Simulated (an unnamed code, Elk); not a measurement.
**TiOs: computed DOS**

```
Ti Os
1.0
     3.08000    0.00000    0.00000
     0.00000    3.08000    0.00000
     0.00000    0.00000    3.08000
Ti Os
1 1
Direct
  0.50000 0.50000 0.50000
  0.00000 0.00000 0.00000
```

The cell is COD entry 1537945, as deposited and not checked against the literature; nothing was relaxed.

Spin–orbit coupling is left out, though it moves levels of the heavy atoms by tenths of an eV or more.

Computed with DFT, PBE, all-electron APW+lo, Dirac cores, scalar-relativistic bands (Elk 11.2.3 with local patches).

Sampling and basis: a Γ-centred 11×11×11 k mesh, Fermi–Dirac smearing of 0.0544 eV, R·Kmax = 8 on the mean sphere radius, lmax = 10, no spin polarisation; the unnamed code's LAPW agrees with Elk's plain run of this crystal in finding no gap (where the two part, Elk's levels and gaps are left out).

States per eV and cell, averaged over 0.6 eV, from -8.4 to 5.9 eV, with energies (bin centres) from the Fermi level; empty bins are left out. The partial columns, the largest 5 alone, are parts inside the muffin-tin spheres by angular momentum, or the part between the spheres (interstitial), summed over atoms of an element.

```json
{"E (eV)": "-8.2", "total": "0.06", "Os d": "0.00", "Ti d": "0.00", "interstitial": "0.03", "Os p": "0.00", "Os s": "0.02"}
{"E (eV)": "-7.6", "total": "0.13", "Os d": "0.00", "Ti d": "0.00", "interstitial": "0.07", "Os p": "0.00", "Os s": "0.04"}
{"E (eV)": "-7.1", "total": "0.20", "Os d": "0.00", "Ti d": "0.00", "interstitial": "0.10", "Os p": "0.00", "Os s": "0.06"}
{"E (eV)": "-6.5", "total": "0.30", "Os d": "0.02", "Ti d": "0.00", "interstitial": "0.15", "Os p": "0.01", "Os s": "0.09"}
{"E (eV)": "-5.9", "total": "0.57", "Os d": "0.07", "Ti d": "0.02", "interstitial": "0.26", "Os p": "0.01", "Os s": "0.15"}
{"E (eV)": "-5.3", "total": "1.29", "Os d": "0.33", "Ti d": "0.12", "interstitial": "0.51", "Os p": "0.02", "Os s": "0.24"}
{"E (eV)": "-4.8", "total": "1.68", "Os d": "0.72", "Ti d": "0.18", "interstitial": "0.58", "Os p": "0.03", "Os s": "0.10"}
{"E (eV)": "-4.2", "total": "2.39", "Os d": "1.13", "Ti d": "0.27", "interstitial": "0.78", "Os p": "0.07", "Os s": "0.05"}
{"E (eV)": "-3.6", "total": "2.30", "Os d": "1.17", "Ti d": "0.26", "interstitial": "0.68", "Os p": "0.07", "Os s": "0.04"}
{"E (eV)": "-3.0", "total": "2.82", "Os d": "1.60", "Ti d": "0.42", "interstitial": "0.67", "Os p": "0.04", "Os s": "0.02"}
{"E (eV)": "-2.4", "total": "2.53", "Os d": "1.40", "Ti d": "0.40", "interstitial": "0.58", "Os p": "0.06", "Os s": "0.03"}
{"E (eV)": "-1.9", "total": "3.07", "Os d": "1.64", "Ti d": "0.51", "interstitial": "0.69", "Os p": "0.11", "Os s": "0.03"}
{"E (eV)": "-1.3", "total": "2.16", "Os d": "0.90", "Ti d": "0.42", "interstitial": "0.59", "Os p": "0.16", "Os s": "0.02"}
{"E (eV)": "-0.7", "total": "0.98", "Os d": "0.42", "Ti d": "0.15", "interstitial": "0.27", "Os p": "0.08", "Os s": "0.01"}
{"E (eV)": "-0.1", "total": "0.40", "Os d": "0.09", "Ti d": "0.11", "interstitial": "0.14", "Os p": "0.04", "Os s": "0.00"}
{"E (eV)": "0.5", "total": "0.62", "Os d": "0.13", "Ti d": "0.32", "interstitial": "0.13", "Os p": "0.01", "Os s": "0.00"}
{"E (eV)": "1.0", "total": "2.90", "Os d": "0.78", "Ti d": "1.52", "interstitial": "0.45", "Os p": "0.06", "Os s": "0.03"}
{"E (eV)": "1.6", "total": "4.34", "Os d": "1.51", "Ti d": "2.11", "interstitial": "0.55", "Os p": "0.08", "Os s": "0.03"}
{"E (eV)": "2.2", "total": "3.34", "Os d": "1.00", "Ti d": "1.78", "interstitial": "0.41", "Os p": "0.05", "Os s": "0.04"}
{"E (eV)": "2.8", "total": "2.38", "Os d": "0.38", "Ti d": "1.70", "interstitial": "0.23", "Os p": "0.03", "Os s": "0.01"}
{"E (eV)": "3.3", "total": "1.95", "Os d": "0.38", "Ti d": "1.32", "interstitial": "0.18", "Os p": "0.03", "Os s": "0.01"}
{"E (eV)": "3.9", "total": "1.04", "Os d": "0.22", "Ti d": "0.63", "interstitial": "0.12", "Os p": "0.03", "Os s": "0.01"}
{"E (eV)": "4.5", "total": "0.77", "Os d": "0.16", "Ti d": "0.40", "interstitial": "0.12", "Os p": "0.04", "Os s": "0.01"}
{"E (eV)": "5.1", "total": "0.67", "Os d": "0.13", "Ti d": "0.30", "interstitial": "0.13", "Os p": "0.05", "Os s": "0.02"}
{"E (eV)": "5.7", "total": "0.61", "Os d": "0.12", "Ti d": "0.25", "interstitial": "0.13", "Os p": "0.06", "Os s": "0.02"}
```

Q: Which of the resolved shells contributes most within 0.3 eV of the Fermi level?

A: Ti d, with 34 % of all states there; Os d follows with 22 %.

Q: Where is the centre of the filled Os d states between -15 eV and the top of the filled states?

A: -2.90 eV from the Fermi level.

Wall time of the runs with 2 atoms in the input: unnamed code, 47 s on one thread of Intel Xeon Platinum 8488C (Sapphire Rapids). The hosts were shared, so the times are rough. The unnamed code was a development build.
